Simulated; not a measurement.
MoTe₂ in the 2H-MoS2-type structure, relaxed with r2SCAN+rVV10. The symmetry is P6_3/mmc (No. 194, hexagonal); conventional cell a = 3.542 Å, c = 14.177 Å, 25.67 Å³ an atom. Mo is surrounded by 6 Te at 2.72 Å; Te is surrounded by 3 Mo at 2.72 Å.

```yaml
crystal:
  lattice:
    - [3.54213, 0.00000, 0.00000]
    - [-1.77107, 3.06758, 0.00000]
    - [0.00000, 0.00000, 14.17667]
  atoms:
    - { symbol: Mo, position: [0.33333, 0.66667, 0.25000] }
    - { symbol: Mo, position: [0.66667, 0.33333, 0.75000] }
    - { symbol: Te, position: [0.66667, 0.33333, 0.37658] }
    - { symbol: Te, position: [0.66667, 0.33333, 0.12342] }
    - { symbol: Te, position: [0.33333, 0.66667, 0.87658] }
    - { symbol: Te, position: [0.33333, 0.66667, 0.62342] }
```

The questions ask for values computed with an electronic-structure code on this geometry. Calculated for a static, non-magnetic cell.

Given (12×12×2 mesh): PBE gives an indirect gap of 0.77 eV, from Γ to K–Γ (0.40 of the way from K); the least direct gap is 1.00 eV at K.

Task: How does the gap change from PBE to PBE+SOC (12×12×2)?

Result: PBE+SOC gives an indirect gap of 0.76 eV, from Γ to K–Γ (0.41 of the way from K); the least direct gap is 0.93 eV at K. The gap differs by -0.01 eV from PBE's.

Task: What does r2SCAN give for the gap (12×12×2 mesh)?

Result: With r2SCAN the valence top lies at Γ and the conduction bottom at K–Γ (0.41 of the way from K), 0.88 eV higher; the smallest vertical gap, at K, is 1.08 eV. The gap differs by +0.11 eV from PBE's.

Task: What does PBE0 give for the gap (6×6×2 mesh)?

Result: The PBE0 gap is indirect, 1.83 eV (Γ to K–Γ (0.41 of the way from K)), below the direct gap of 2.05 eV at K. The gap differs by +1.06 eV from PBE's.

Task: How does the gap change from PBE to Hartree-Fock (6×6×2)?

Result: Hartree-Fock gives a direct gap of 5.07 eV at K. The gap differs by +4.30 eV from PBE's.

Task: Roughly how does the cost of the HSE06 run (6×6×2) compare with r2SCAN's (12×12×2)?

Result: About 16 times as much (15 core-minutes against 60 core-seconds, on 4 threads of Intel(R) Xeon(R) Platinum 8259CL CPU @ 2.50GHz (Skylake/Cascade Lake), on a shared host).

Task: What are ε∞ and the Born charges with PBE?

Result: ε∞: 19.73 along x and y, 9.67 along z. Born charges, averaged over directions: Mo -2.67, Te +1.33 e.

Task: How do the levels compare, in gap and in cost?

Result: r2SCAN covers 27 % of the step from PBE to HSE06, while HSE06 needs about 16 times r2SCAN's cost (on a coarser mesh). For gaps to 0.1 eV, spin-orbit coupling (up to 0.07 eV here) is at the margin. The levels disagree on the kind of gap: direct with Hartree-Fock; indirect with LDA, PBE, PBE+SOC, r2SCAN, HSE06, DDH-PBE0, PBE0.

Task: How do these values compare with experiment?

Result:
Comparison with experiment:
- Gap, measured 0.88 eV (indirect), the middle of 3 reports from 0.88 to 0.96 eV: PBE 0.77 (-0.11), PBE+SOC 0.76 (-0.12), r2SCAN 0.88 (0.00), PBE0 1.83 (+0.95), Hartree-Fock 5.07 (+4.19), HSE06 1.19 (+0.31), LDA 0.74 (-0.14), DDH-PBE0 1.02 (+0.14) eV. Source: 0.88 ± 0.05 eV (indirect gap, earlier infrared measurement; 300 K; infrared measurement at ambient conditions; literature value from an earlier infrared study, quoted for comparison; sample details not given here; quoted in “Broadband infrared study of pressure-tunable Fano resonance and metallization transition in 2H-MoTe2”, 2022, pmc:9569381).
- An end of the range of reports. Source: 0.96 ± 0.02 eV (smallest (indirect) quasiparticle gap from STS band onsets; 77 K; scanning tunneling spectroscopy; Surface tunneling gap from averaged dI/dV curve, with band onsets linearly extrapolated to minimum conductance; error is sample-to-sample spread; “Surface transport and band gap structure of exfoliated 2H-MoTe2 crystals”, 2014, arxiv:1407.1219).
Measured gaps include zero-point and thermal shifts, optical ones also the exciton binding, and spin-orbit coupling, which only the levels marked +SOC hold. Reports marked as nanostructured, strained, doped, implanted or mixed samples, and transport gaps, were set aside.

Where an edge lies off the special points, it is a point of the mesh or the k point where a search put PBE's edge or least direct gap, reused for the other functionals, whose own edges may lie a little apart; PBE's own value is read along its path and can be a few hundredths of an eV high.

The meshes of the hybrids are coarse, so their gaps aren't converged to the digits shown.
